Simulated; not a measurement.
# TaNi3 (I4/mmm): equation of state

Aim: energy against volume of TaNi3 in PBEsol, for its equilibrium volume and stiffness.

Everything below comes from runs of the program. Logs are shortened: lines on timing, memory, paths and dates and some standing lists are left out, and cuts for length are marked.

### 1 The crystal as given

Symmetry: I4/mmm, No. 139, tetragonal system. The conventional cell has a = 3.627 Å, b = 3.627 Å, c = 7.455 Å, α = 90.00°, β = 90.00°, γ = 90.00°. Ta (site symmetry 4/mmm) has 12 Ni at 2.56 to 2.60 Å as nearest neighbours. Ni (site symmetry 4/mmm) has 4 Ta at 2.56 Å and 8 Ni at 2.60 Å as nearest neighbours. Ni (site symmetry -4m2) is surrounded by 8 Ni at 2.56 to 2.60 Å and 4 Ta at 2.60 Å.

### 2 Single point, PBEsol, collinear spin, ferromagnetic start, 11.52 Å³/atom (volume scaled by 0.94)

Contents of input.yaml:

```yaml
crystal:
  lattice:
    - [-1.7764794082, 1.7764794082, 3.6514072202]
    - [1.7764794082, -1.7764794082, 3.6514072202]
    - [1.7764794082, 1.7764794082, -3.6514072202]
  atoms:
    - { symbol: Ta, position: [0.0, 0.0, 0.0] }
    - { symbol: Ni, position: [0.5, 0.5, 0.0], spin: 1.0 }
    - { symbol: Ni, position: [0.25, 0.75, 0.5], spin: 1.0 }
    - { symbol: Ni, position: [0.75, 0.25, 0.5], spin: 1.0 }
hamiltonian:
  xc: pbesol
  pseudopotentials: { kind: paw }
magnetization:
  spin_polarized: true
kpoints:
  mp_grid: { grid: [10, 10, 10] }
scf:
  occupations: { method: fermi_dirac, width: 0.05 }
output:
  forces: true
  stress: true
  eigenvalues: true
```

Potentials or basis: built-in PAW.

Started as:

```sh
$ dft run input.yaml --threads 2 --pin off --max-ram 5632MiB --backend cpu --events-out ev --progress --plain --runs-dir out
```

The program printed:

```text
Warning: RAYON_NUM_THREADS=2 ignored (pool sized by the plan → 2); use --threads N
Engine: dft, aarch64-unknown-linux-gnu
Pseudopotentials: kind: paw
Pseudopotential: Ta, paw, valence charge 13, recommended cutoff 420 eV (normal), Ta.paw
Pseudopotential: Ni, paw, valence charge 18, recommended cutoff 420 eV (normal), Ni.paw
Functional definition: PBEsol
  exchange = pbesol_x
  correlation = pbesol_c
Crystal: 4 atoms, lattice volume = 46.094 Å³
Basis set: ecut = 420 eV, 917 PW (Γ), exchange–correlation on 60×60×60 points (8 copies of the dense FFT grid, shifted against one another)
Bands: 42, of which v1, the nominal top of the filled ones, is band 34 counted from 1 (33 counted from 0)
Symmetry: 16 space group operations
Space group: I4/mmm (ITA 139), of the structure as read, at distance tolerance 3.6e-5 Å
Magnetic group: BNS 139.531 (UNI 1191), of the structure as read, at distance tolerance 3.6e-5 Å
k-points: 102 of 1000
Non-local potential: Ta, projectors of the file, l = 0: 3, l = 1: 2, l = 2: 2, l = 3: 1
Non-local potential: Ni, projectors of the file, l = 0: 3, l = 1: 2, l = 2: 3, l = 3: 1
PAW form: soft (Blöchl's): semilocal exchange-correlation on the pseudo side does not see the compensation charge
PAW frozen core: Ta, regenerated for the run's functional, and the local potential with it (the file was generated under x = pbe(κ = 0.804, μ = 0.2195149727645171), c = pbe(β = 0.06672455060314922))
PAW frozen core: Ni, regenerated for the run's functional, and the local potential with it (the file was generated under x = pbe(κ = 0.804, μ = 0.2195149727645171), c = pbe(β = 0.06672455060314922))
PAW one-centre angular grid: Ta, 590 points (default); XC on 64 Gauss nodes
PAW one-centre angular grid: Ni, 590 points (default); XC on 64 Gauss nodes
Initial density: superposition of atomic densities (chi_scale 0.1, normalization cell)
Starting moments: Σ|m| = 3 μB on 3 of 4 sites
Initial wavefunctions: pseudopotential atomic-orbital guess
Functional: x = pbesol(κ = 0.804, μ = 0.12345679012345678), c = pbesol(β = 0.046)
SCF iter   1: F=—  HF=-27221.002232 eV  |F-HF|=—  |Δ(HF+E_count)|=         —  Δρ=1.58e-1 (↑1.58e-1 ↓5.90e-2)  dr2=3.63e0  dr2_m=4.59e0  M=0.246 μB ∫|m|=0.451 μB  β_m=0.30  ethr=3.10e-3  ⟨swp⟩=5.7  Hψ=27634  notcnv=0  defer=22
Mixer restart at iter 1: flushing history
preconditioner: auto → Kerker (q_TF=auto, 2.904 Å⁻¹)  [metal: Δε(μ)=0.001 eV  Ē_g=11.709 eV  σ=0.050 eV  W_gap=0.01  n_scr=14 (ndim 8)  ℏωp=35.0 eV  f_vac=0.000  D(μ)=2.63/eV (n_scr^D=30)]
spin=Collinear: Kerker preconditioning applied to the charge; magnetization (m = ρ↑ − ρ↓) channel mixes plain (no charge-response kernel on spin).
SCF iter   2: F=—  HF=-27219.452987 eV  |F-HF|=—  |Δ(HF+E_count)|=    1.55e0  Δρ=9.76e-2 (↑6.88e-2 ↓9.76e-2)  dr2=1.14e0  dr2_m=2.76e0  M=0.106 μB ∫|m|=0.268 μB  β_m=0.46  ethr=3.10e-3  ⟨swp⟩=2.1  Hψ=14497  notcnv=0  defer=459
SCF iter   3: F=—  HF=-27221.430373 eV  |F-HF|=—  |Δ(HF+E_count)|=    1.98e0  Δρ=6.16e-2 (↑4.00e-2 ↓6.16e-2)  dr2=7.75e-1  dr2_m=1.01e0  M=0.050 μB ∫|m|=0.169 μB  β_m=0.73  ethr=1.70e-3  ⟨swp⟩=3.0  Hψ=13881  notcnv=0  defer=463
SCF iter   4: F=—  HF=-27223.114851 eV  |F-HF|=—  |Δ(HF+E_count)|=    1.68e0  Δρ=2.95e-2 (↑2.74e-2 ↓2.95e-2)  dr2=1.26e0  dr2_m=5.40e-4  M=-0.003 μB ∫|m|=0.023 μB  β_m=0.72  ethr=1.16e-3  ⟨swp⟩=3.0  Hψ=14865  notcnv=0  defer=503
SCF iter   5: F=—  HF=-27222.947835 eV  |F-HF|=—  |Δ(HF+E_count)|=   1.67e-1  Δρ=1.08e-2 (↑1.08e-2 ↓9.40e-3)  dr2=1.03e-1  dr2_m=3.10e-3  M=0.001 μB ∫|m|=0.016 μB  β_m=0.58  ethr=1.16e-3  ⟨swp⟩=2.6  Hψ=13098  notcnv=0  defer=500
SCF iter   6: F=—  HF=-27222.932873 eV  |F-HF|=—  |Δ(HF+E_count)|=   1.50e-2  Δρ=5.99e-3 (↑5.99e-3 ↓3.43e-3)  dr2=1.70e-2  dr2_m=9.74e-4  M=0.000 μB ∫|m|=0.010 μB  β_m=0.79  ethr=1.54e-4  ⟨swp⟩=2.2  Hψ=13721  notcnv=0  defer=466
SCF iter   7: F=—  HF=-27222.938826 eV  |F-HF|=—  |Δ(HF+E_count)|=   5.95e-3  Δρ=3.31e-3 (↑7.27e-4 ↓3.31e-3)  dr2=4.07e-3  dr2_m=1.02e-3  M=-0.002 μB ∫|m|=0.004 μB  β_m=0.78  ethr=2.54e-5  ⟨swp⟩=2.0  Hψ=12531  notcnv=0  defer=466
SCF iter   8: F=—  HF=-27222.940301 eV  |F-HF|=—  |Δ(HF+E_count)|=   1.47e-3  Δρ=5.57e-4 (↑5.57e-4 ↓2.02e-4)  dr2=1.95e-4  dr2_m=2.23e-5  M=-0.000 μB ∫|m|=0.001 μB  β_m=0.89  ethr=6.08e-6  ⟨swp⟩=2.0  Hψ=13361  notcnv=0  defer=466
SCF iter   9: F=—  HF=-27222.940296 eV  |F-HF|=—  |Δ(HF+E_count)|=   5.29e-6  Δρ=8.23e-5 (↑6.09e-5 ↓8.23e-5)  dr2=7.14e-6  dr2_m=2.32e-7  M=-0.000 μB ∫|m|=0.000 μB  β_m=0.95  ethr=2.91e-7  ⟨swp⟩=2.0  Hψ=11748  notcnv=0  defer=466
SCF iter  10: F=—  HF=-27222.940296 eV  |F-HF|=—  |Δ(HF+E_count)|=   2.54e-7  Δρ=2.67e-5 (↑2.19e-5 ↓2.67e-5)  dr2=7.37e-7  dr2_m=3.82e-9  M=-0.000 μB ∫|m|=0.000 μB  β_m=0.97  ethr=1.07e-8  ⟨swp⟩=2.1  Hψ=11485  notcnv=0  defer=466
SCF iter  11: F=—  HF=-27222.940296 eV  |F-HF|=—  |Δ(HF+E_count)|=   3.76e-8  Δρ=1.69e-5 (↑1.64e-5 ↓1.69e-5)  dr2=3.93e-7  dr2_m=5.00e-11  M=-0.000 μB ∫|m|=0.000 μB  β_m=0.93  ethr=1.10e-9  ⟨swp⟩=1.9  Hψ=12765  notcnv=0  defer=466
SCF iter  12: F=—  HF=-27222.940296 eV  |F-HF|=—  |Δ(HF+E_count)|=   5.19e-8  Δρ=1.24e-6 (↑1.24e-6 ↓1.23e-6)  dr2=1.82e-9  dr2_m=8.56e-13  M=-0.000 μB ∫|m|=0.000 μB  β_m=0.96  ethr=5.87e-10  ⟨swp⟩=2.0  Hψ=10157  notcnv=0  defer=466
SCF iter  13: F=-27222.940296 eV  HF=-27222.940296 eV  |F-HF|=2.73e-8  |Δ(HF+E_count)|=   3.66e-9  Δρ=4.50e-6 (↑4.50e-6 ↓4.48e-6)  dr2=2.86e-8  dr2_m=2.46e-14  M=0.000 μB ∫|m|=0.000 μB  ethr=2.72e-12  ⟨swp⟩=7.4  Hψ=30276  notcnv=0
SCF 1 converged in 13 iterations: F = -27222.940296 eV  dr2 = 2.86e-8
WARN: the starting moments were not kept: the SCF closed with an absolute magnetisation of 1.6e-7 μB, where they sum to 3 μB in size (3 sites). That is at most 0.1 of that sum. Measured as dr2_m measures the in/out step, that magnetisation stands 1.4e-14 eV from none, at or under the dr2_threshold of 1.0e-7 eV: it is no larger than a step whose dr2_m would equal this threshold. The system may hold no moment; this SCF shows only that its start led to no more than that. To try another start: raise the starting moments (crystal.atoms[].spin, magnetization.per_species, magnetization.initial_magnetization, or on a non-collinear deck that types none of these the spinor_matrix: blocks that start its atoms; where the total moment is fixed, keep their sum and leave initial_magnetization as it is; typed ones take the place of any that the run laid by itself, positive ones on a crystal's lanthanoids without a Hubbard term where scf.initial_density.shell_occupations: [] is typed) or, if the notice of its spin-set hold's release reads "site moments contracting" or "site moments show no strong build", lengthen the hold (scf.mixing.spin_hold: { on: { confirm: 4 } }). Each may lead to a state that holds a moment. A second SCF, from the converged charge density, with the starting moments and any scf.initial_density.shell_occupations laid on it anew, would have followed, and was not run: the deck does not ask for one (magnetization.retry_lost_moments is false, the default). To let it run, set magnetization.retry_lost_moments: true and run the deck again, where that key's refused combinations let it; where memory then withholds it, that run's warning says so.
SCF converged after 13 iterations
Magnetization: 0.0000 μB (33.5000 up, 33.5000 down)
Absolute magnetization: 0.0000 μB (∫|ρ↑−ρ↓|, with the PAW one-centre terms)
Spin contamination: 0.0000 ħ² per cell (⟨S²⟩ above its minimum at these occupations)
Per-site moments (μB) at R_I (Å): [(-1.5931022714761774e-8, 1.0363325248456), (-2.50586039274611e-8, 1.0363325248456), (3.343524105978401e-8, 1.0363325248456), (3.343524104838593e-8, 1.0363325248456)]
Free energy (F): -27222.940296 eV
Harris-Foulkes:  -27222.940296 eV  (|F-HF|=2.73e-8)
Internal energy: -27222.929283 eV  (E = F + TS)
E sigma→0 (E₀):  -27222.934789 eV
Entropy (-TS):   -0.011013 eV (-2.753 meV/atom)
Fermi energy:    20.684228 eV
--- Per-component energies (eV) ---
  E_band       = -821.579402
  E_kinetic    = 1224.211618
  E_local      = -11095.469321  (includes V_loc(G=0)·N_el)
  E_nonlocal   = 1922.408349
  E_hartree    = 4673.442405
  E_xc         = -475.142917
  E_vxc        = -538.037172  (∫ρ·V_xc dr)
  E_paw        = -13055.041335  (= ΣΔE_a)
  E_vpaw       = -1681.577188  (= ΣTr[D̂ρ^β])
  E_aug_tail   = 0.001495  (compensation charges beyond the density's cutoff)
  E_ewald      = -10418.145089
  E_core_change = 0.805513  (= ΣΔE_core)
  E_smearing   = -0.011013  (= −TS)
  E_closure    = 0.000000  (closes the sum)
  Σ components = -27222.940296   (vs F -27222.940296, Δ=0.00e0)
--- Forces (eV/Å), atoms counted from 1 ---
  atom   1  Ta    -0.00000000     0.00000000     0.00000000
  atom   2  Ni     0.00000000     0.00000000     0.00000000
  atom   3  Ni     0.00000000     0.00000000     0.00000000
  atom   4  Ni     0.00000000    -0.00000000     0.00000000
  max |Σ_I F_I| component: 1.39e-17 eV/Å
--- Stress (GPa, compression-positive) ---
        8.379015       0.000000      -0.000000
        0.000000       8.379015       0.000000
        0.000000       0.000000       8.952100
  P = ⅓ Tr σ = 8.5700 GPa (85.700 kbar)
--- Band table (eV; the first three rows and the last of 204) ---
  k-point 0 ↑: bands = ["-82.4869", "-82.4625", "-82.4517", "-47.2482", "-43.1334", "-43.1334", "-43.0834", "-43.0486", "-43.0299", "-43.0299", "-42.9306", "-42.9306", "-42.8078", "-13.8071", "-13.8023", "-13.8023", "11.0724", "15.3300", "15.9256", "16.1674", "16.9564", "17.6215", "17.6215", "17.7965", "17.7965", "18.2414", "18.5674", "18.5674", "19.0682", "19.3360", "19.7030", "20.3385", "21.8555", "21.8786", "22.0643", "22.0643", "22.8081", "24.6995", "28.7081", "28.7081", "29.5412", "31.0916"]
  k-point 1 ↑: bands = ["-82.4860", "-82.4625", "-82.4527", "-47.2482", "-43.1362", "-43.1329", "-43.0813", "-43.0467", "-43.0319", "-43.0199", "-42.9407", "-42.9299", "-42.8080", "-13.8165", "-13.8104", "-13.8066", "11.3775", "15.5214", "16.1427", "16.2893", "17.0642", "17.2997", "17.6113", "17.7612", "17.8920", "18.3204", "18.4850", "18.5998", "19.0952", "19.3395", "19.6310", "20.2019", "20.7975", "21.6255", "21.9126", "22.0232", "23.7872", "24.2851", "28.6469", "28.8447", "29.1054", "29.6827"]
  k-point 2 ↑: bands = ["-82.4836", "-82.4623", "-82.4552", "-47.2481", "-43.1433", "-43.1321", "-43.0756", "-43.0421", "-43.0370", "-42.9935", "-42.9674", "-42.9283", "-42.8087", "-13.8487", "-13.8316", "-13.8052", "12.2411", "16.0020", "16.5739", "16.5798", "16.7468", "17.1594", "17.3736", "17.9948", "18.1659", "18.4232", "18.4765", "18.7307", "18.9280", "19.2882", "19.4489", "19.5311", "20.0400", "21.1126", "21.7295", "21.9190", "22.6356", "25.6305", "27.7191", "27.9412", "29.0792", "30.0043"]
  k-point 101 ↓: bands = ["-82.4774", "-82.4721", "-82.4518", "-47.2519", "-43.1421", "-43.1421", "-43.0642", "-43.0471", "-43.0188", "-43.0188", "-42.9330", "-42.9330", "-42.8223", "-13.8341", "-13.8004", "-13.8004", "13.6136", "14.5156", "14.8626", "15.8973", "16.2014", "16.2014", "17.0256", "17.3291", "18.5209", "19.1093", "19.1093", "19.1101", "19.6702", "19.6702", "19.7897", "19.8514", "20.3375", "22.4693", "23.3633", "23.3782", "23.3782", "23.8496", "23.8496", "24.5019", "31.7589", "32.1934"]
```

Run time: 16 s. Hardware: 2 threads of Arm Neoverse V2, shared host; peak memory 0.61 GiB.

What came out:

| Item | Value |
| --- | --- |
| Free energy | -27222.9403 eV |
| Pressure | 8.6 GPa |
| Band gap on the k mesh | none (metal or under the smearing width) |
| Net moment | 0.00 μB per cell |
| Absolute moment | 0.00 μB per cell |

Caveat: the PAW data sets come from PBE, with cores solved anew for the run's functional, which leaves a small shift of forces and pressure; the starting moments weren't kept.

### 3 Single point, PBEsol, collinear spin, ferromagnetic start, 11.77 Å³/atom (volume scaled by 0.96)

Edit input.yaml of step 2 so:

```diff
@@ -2,5 +2,5 @@
   lattice:
-    - [-1.7764794082, 1.7764794082, 3.6514072202]
-    - [1.7764794082, -1.7764794082, 3.6514072202]
-    - [1.7764794082, 1.7764794082, -3.6514072202]
+    - [-1.7889902387, 1.7889902387, 3.6771222028]
+    - [1.7889902387, -1.7889902387, 3.6771222028]
+    - [1.7889902387, 1.7889902387, -3.6771222028]
   atoms:
```

Potentials or basis: built-in PAW.

Started as:

```sh
$ dft run input.yaml --threads 2 --pin off --max-ram 5632MiB --backend cpu --events-out ev --progress --plain --runs-dir out
```

Run time: 17 s. Hardware: 2 threads of Arm Neoverse V2, shared host; peak memory 0.61 GiB.

It converged, with:

- Free energy: -27222.9750 eV
- Pressure: 2.9 GPa
- Band gap on the k mesh: none (metal or under the smearing width)
- Net moment: 0.00 μB per cell
- Absolute moment: 0.00 μB per cell

Caveat: the PAW data sets come from PBE, with cores solved anew for the run's functional, which leaves a small shift of forces and pressure; the starting moments weren't kept.

### 4 Single point, PBEsol, collinear spin, ferromagnetic start, 12.01 Å³/atom (volume scaled by 0.98)

Edit input.yaml of step 3 so:

```diff
@@ -2,5 +2,5 @@
   lattice:
-    - [-1.7889902387, 1.7889902387, 3.6771222028]
-    - [1.7889902387, -1.7889902387, 3.6771222028]
-    - [1.7889902387, 1.7889902387, -3.6771222028]
+    - [-1.8013284923, 1.8013284923, 3.7024824677]
+    - [1.8013284923, -1.8013284923, 3.7024824677]
+    - [1.8013284923, 1.8013284923, -3.7024824677]
   atoms:
```

Started as:

```sh
$ dft run input.yaml --threads 2 --pin off --max-ram 5632MiB --backend cpu --events-out ev --progress --plain --runs-dir out
```

Wall time 17 s (2 threads of Arm Neoverse V2, shared host); peak memory 0.62 GiB.

The run converged. Its results:

| Property | Result |
| --- | --- |
| Free energy | -27222.9766 eV |
| Pressure | -2.2 GPa |
| Band gap on the k mesh | none (metal or under the smearing width) |
| Net moment | 0.00 μB per cell |
| Absolute moment | 0.00 μB per cell |

Caveat: the PAW data sets come from PBE, with cores solved anew for the run's functional, which leaves a small shift of forces and pressure; the starting moments weren't kept.

### 5 Single point, PBEsol, collinear spin, ferromagnetic start, 12.26 Å³/atom

Edit input.yaml of step 4 so:

```diff
@@ -2,5 +2,5 @@
   lattice:
-    - [-1.8013284923, 1.8013284923, 3.7024824677]
-    - [1.8013284923, -1.8013284923, 3.7024824677]
-    - [1.8013284923, 1.8013284923, -3.7024824677]
+    - [-1.8135, 1.8135, 3.7275]
+    - [1.8135, -1.8135, 3.7275]
+    - [1.8135, 1.8135, -3.7275]
   atoms:
@@ -23 +23,5 @@
   eigenvalues: true
+  write_density: true
+  write_potential: true
+  elf: true
+  volumetric_format: npy
```

Started as:

```sh
$ dft run input.yaml --threads 2 --pin off --max-ram 5632MiB --backend cpu --events-out ev --progress --plain --runs-dir out
```

Wall time 21 s (2 threads of Arm Neoverse V2, shared host); peak memory 0.63 GiB.

Results (log left out):

* Free energy: -27222.9487 eV
* Pressure: -6.8 GPa
* Band gap on the k mesh: none (metal or under the smearing width)
* Net moment: 0.00 μB per cell
* Absolute moment: 0.00 μB per cell

Caveat: the PAW data sets come from PBE, with cores solved anew for the run's functional, which leaves a small shift of forces and pressure; the starting moments weren't kept.

### 6 Single point, PBEsol, collinear spin, ferromagnetic start, 12.50 Å³/atom (volume scaled by 1.02)

Edit input.yaml of step 5 so:

```diff
@@ -2,5 +2,5 @@
   lattice:
-    - [-1.8135, 1.8135, 3.7275]
-    - [1.8135, -1.8135, 3.7275]
-    - [1.8135, 1.8135, -3.7275]
+    - [-1.8255102838, 1.8255102838, 3.7521861499]
+    - [1.8255102838, -1.8255102838, 3.7521861499]
+    - [1.8255102838, 1.8255102838, -3.7521861499]
   atoms:
@@ -23,5 +23 @@
   eigenvalues: true
-  write_density: true
-  write_potential: true
-  elf: true
-  volumetric_format: npy
```

Potentials or basis: built-in PAW.

Started as:

```sh
$ dft run input.yaml --threads 2 --pin off --max-ram 5632MiB --backend cpu --events-out ev --progress --plain --runs-dir out
```

Run time: 17 s. Hardware: 2 threads of Arm Neoverse V2, shared host; peak memory 0.63 GiB.

The run converged. Its results:

| Item | Value |
| --- | --- |
| Free energy | -27222.8945 eV |
| Pressure | -10.8 GPa |
| Band gap on the k mesh | none (metal or under the smearing width) |
| Net moment | 0.00 μB per cell |
| Absolute moment | 0.00 μB per cell |

Caveat: the PAW data sets come from PBE, with cores solved anew for the run's functional, which leaves a small shift of forces and pressure; the starting moments weren't kept.

### 7 Single point, PBEsol, collinear spin, ferromagnetic start, 12.75 Å³/atom (volume scaled by 1.04)

Edit input.yaml of step 6 so:

```diff
@@ -2,5 +2,5 @@
   lattice:
-    - [-1.8255102838, 1.8255102838, 3.7521861499]
-    - [1.8255102838, -1.8255102838, 3.7521861499]
-    - [1.8255102838, 1.8255102838, -3.7521861499]
+    - [-1.8373645788, 1.8373645788, 3.7765516777]
+    - [1.8373645788, -1.8373645788, 3.7765516777]
+    - [1.8373645788, 1.8373645788, -3.7765516777]
   atoms:
```

Started as:

```sh
$ dft run input.yaml --threads 2 --pin off --max-ram 5632MiB --backend cpu --events-out ev --progress --plain --runs-dir out
```

Wall time 18 s (2 threads of Arm Neoverse V2, shared host); peak memory 0.63 GiB.

It converged, with:

| Property | Result |
| --- | --- |
| Free energy | -27222.8169 eV |
| Pressure | -14.5 GPa |
| Band gap on the k mesh | none (metal or under the smearing width) |
| Net moment | 0.00 μB per cell |
| Absolute moment | 0.00 μB per cell |

Caveat: the PAW data sets come from PBE, with cores solved anew for the run's functional, which leaves a small shift of forces and pressure; the starting moments weren't kept.

### 8 Single point, PBEsol, collinear spin, ferromagnetic start, 12.99 Å³/atom (volume scaled by 1.06)

Edit input.yaml of step 7 so:

```diff
@@ -2,5 +2,5 @@
   lattice:
-    - [-1.8373645788, 1.8373645788, 3.7765516777]
-    - [1.8373645788, -1.8373645788, 3.7765516777]
-    - [1.8373645788, 1.8373645788, -3.7765516777]
+    - [-1.8490678535, 1.8490678535, 3.8006067956]
+    - [1.8490678535, -1.8490678535, 3.8006067956]
+    - [1.8490678535, 1.8490678535, -3.8006067956]
   atoms:
```

Started as:

```sh
$ dft run input.yaml --threads 2 --pin off --max-ram 5632MiB --backend cpu --events-out ev --progress --plain --runs-dir out
```

It took 18 s on 2 threads of Arm Neoverse V2, shared host; peak memory 0.64 GiB.

The run converged. Its results:

- Free energy: -27222.7184 eV
- Pressure: -17.7 GPa
- Band gap on the k mesh: none (metal or under the smearing width)
- Net moment: 0.00 μB per cell
- Absolute moment: 0.00 μB per cell

Caveat: the PAW data sets come from PBE, with cores solved anew for the run's functional, which leaves a small shift of forces and pressure; the starting moments weren't kept.

### 9 Equation of state, PBEsol, collinear spin, ferromagnetic start

Potentials or basis: built-in PAW.

No new run: the results of the series are fitted here.

Results:

| Quantity | Value |
| --- | --- |
| Equilibrium volume | 11.90 Å³/atom |
| Bulk modulus at fixed shape and positions | 246 GPa |
| Pressure derivative of the bulk modulus | 4.6 |

Energy against volume, from the lowest point:
| volume (Å³/atom) | energy (meV/atom) |
| --- | --- |
| 11.523 | 9.07 |
| 11.769 | 0.40 |
| 12.014 | 0.00 |
| 12.259 | 6.96 |
| 12.504 | 20.51 |
| 12.749 | 39.91 |
| 12.994 | 64.55 |

Caveat: the cell was scaled at fixed shape and fractional positions, which overstates the stiffness of a crystal with free parameters, most of all of layers and chains. Spin-orbit coupling is left out, which matters for the levels of Ta.
